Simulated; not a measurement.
Input and command of a calculation (plane waves; scalar-relativistic PAW potentials unless the input names others):

```yaml
crystal:
  lattice:
    - [3.0601616564, 0.0, 0.0]
    - [0.0, 3.0601616564, 0.0]
    - [0.0, 0.0, 6.1203233127]
  atoms:
    - { symbol: Al, position: [0.0065174268, -0.0054793109, 0.5022096636] }
    - { symbol: Al, position: [-0.0065174268, 0.0054793109, -0.0022096636] }
    - { symbol: Pt, position: [0.5026522907, 0.500259726, 0.2469936224] }
    - { symbol: Pt, position: [0.4973477093, 0.499740274, 0.7530063776] }
basis:
  ecutwfc: 420
kpoints:
  mp_grid: { grid: [12, 12, 6] }
hamiltonian:
  xc: pbesol
  hubbard: { sites: [{ species: Pt, l: d, u_eff: 3.0 }], double_counting: amf }
scf:
  occupations: { method: cold, width: 0.005 }
output:
  forces: true
  eigenvalues: true
  stress: true
```

```bash
dft run input.yaml --threads 1 --pin off --max-ram 2560MiB --backend cpu --events-out ev --progress --plain --runs-dir out
```

Abridged log:
```
Basis set: ecut = 420 eV, 1141 PW (Γ), exchange–correlation on 48×48×90 points (8 copies of the dense FFT grid, shifted against one another)
Bands: 26, of which v1, the nominal top of the filled ones, is band 21 counted from 1 (20 counted from 0)
Symmetry: 1 space group operations
k-points: 436 of 864 (time reversal used)
SCF iter   1: F=—  HF=-25822.037620 eV  |F-HF|=—  |Δ(HF+E_count)|=         —  Δρ=9.46e-2  dr2=6.18e0  ethr=3.10e-3  ⟨swp⟩=6.0  Hψ=47842  notcnv=0
SCF iter   2: F=—  HF=-25821.352512 eV  |F-HF|=—  |Δ(HF+E_count)|=   6.85e-1  S|Δr|=    0.00e0  Δρ=6.38e-2  dr2=3.25e0  ethr=3.10e-3  ⟨swp⟩=3.0  Hψ=26965  notcnv=0  defer=365
SCF iter   3: F=—  HF=-25820.505163 eV  |F-HF|=—  |Δ(HF+E_count)|=   8.47e-1  S|Δr|=    0.00e0  Δρ=1.56e-2  dr2=1.07e-1  ethr=3.10e-3  ⟨swp⟩=2.0  Hψ=21400  notcnv=0  defer=349
SCF iter   4: F=—  HF=-25820.618717 eV  |F-HF|=—  |Δ(HF+E_count)|=   1.14e-1  S|Δr|=    0.00e0  Δρ=2.59e-2  dr2=1.23e0  ethr=2.55e-4  ⟨swp⟩=3.1  Hψ=22856  notcnv=0  defer=347
SCF iter   5: F=—  HF=-25820.466339 eV  |F-HF|=—  |Δ(HF+E_count)|=   1.52e-1  S|Δr|=    0.00e0  Δρ=1.62e-3  dr2=2.73e-3  ethr=2.55e-4  ⟨swp⟩=3.0  Hψ=20605  notcnv=0  defer=353
SCF iter   6: F=—  HF=-25820.465830 eV  |F-HF|=—  |Δ(HF+E_count)|=   5.09e-4  S|Δr|=    0.00e0  Δρ=6.46e-4  dr2=1.00e-3  ethr=6.50e-6  ⟨swp⟩=2.4  Hψ=19876  notcnv=0  defer=350
SCF iter   7: F=—  HF=-25820.465665 eV  |F-HF|=—  |Δ(HF+E_count)|=   1.65e-4  S|Δr|=    0.00e0  Δρ=3.58e-4  dr2=1.64e-4  ethr=2.38e-6  ⟨swp⟩=2.7  Hψ=18198  notcnv=0  defer=350
SCF iter   8: F=—  HF=-25820.465640 eV  |F-HF|=—  |Δ(HF+E_count)|=   2.47e-5  S|Δr|=    0.00e0  Δρ=1.12e-4  dr2=1.18e-5  ethr=3.90e-7  ⟨swp⟩=2.4  Hψ=15163  notcnv=0  defer=350
SCF iter   9: F=—  HF=-25820.465635 eV  |F-HF|=—  |Δ(HF+E_count)|=   5.41e-6  S|Δr|=    0.00e0  Δρ=2.23e-5  dr2=2.79e-7  ethr=2.81e-8  ⟨swp⟩=2.0  Hψ=15399  notcnv=0  defer=350
SCF iter  10: F=-25820.465635 eV  HF=-25820.465635 eV  |F-HF|=2.29e-9  |Δ(HF+E_count)|=   1.18e-8  S|Δr|=    0.00e0  Δρ=3.96e-6  dr2=6.42e-9  ethr=2.38e-10  ⟨swp⟩=7.6  Hψ=44670  notcnv=0
SCF 1 converged in 10 iterations: F = -25820.465635 eV  dr2 = 6.42e-9
SCF converged after 10 iterations
Stability not checked: this state was not tested for a lower state beside it, because cold or Methfessel-Paxton smearing, or corrected tetrahedra, fill the levels in a way that the test cannot read (fill_not_monotonic; see scf.lower_state_search)
Free energy (F): -25820.465635 eV
Harris-Foulkes:  -25820.465635 eV  (|F-HF|=2.29e-9)
Internal energy: -25820.465620 eV  (E = F + TS)
E sigma→0 (E₀):  -25820.465630 eV
Entropy (-TS):   -0.000015 eV (-0.004 meV/atom)
Fermi energy:    17.488367 eV
DFT+U double counting: amf (around mean field; hamiltonian.hubbard.double_counting)
--- Forces (eV/Å), atoms counted from 1 ---
  atom   1  Al    -0.11541040     0.09522707    -0.18086226
  atom   2  Al     0.12610758    -0.10789258     0.18206257
  atom   3  Pt    -0.01836163     0.00523045     0.18838684
  atom   4  Pt     0.00766376     0.00743509    -0.18958789
--- Stress (GPa, compression-positive) ---
        0.185622      -0.053866       0.022037
       -0.053866       0.174688      -0.030526
        0.022037      -0.030526       0.111375
  P = ⅓ Tr σ = 0.1572 GPa (1.572 kbar)
Occupation matrices written to <dir>
```

Apart from outputs and empty bands, the input differs from a reference run on usual settings in scf.occupations.method: "gaussian" → "cold"; scf.occupations.width: 0.15 → 0.005; hamiltonian.hubbard: not typed → {"sites": [{"species": "Pt", "l": "d", "u_eff": 3.0}], "double_counting": "amf"}. The reference, at the same geometry (not necessarily relaxed), gave pressure 0.20 GPa, largest force 0.237 eV/Å, no gap on the mesh. This run converged in 10 SCF iterations (reference: 6) with an energy at zero smearing 0.70 meV/atom below the reference's (the Hamiltonian itself differs), pressure 0.16 GPa, largest force 0.246 eV/Å, no gap on the mesh. Its k mesh, for so narrow a smearing in a metal, is looser than usual, yet energy, pressure and forces hardly moved.

It took 86 s on 1 thread of Arm Neoverse V2, on a shared host, peak memory 1.2 GiB.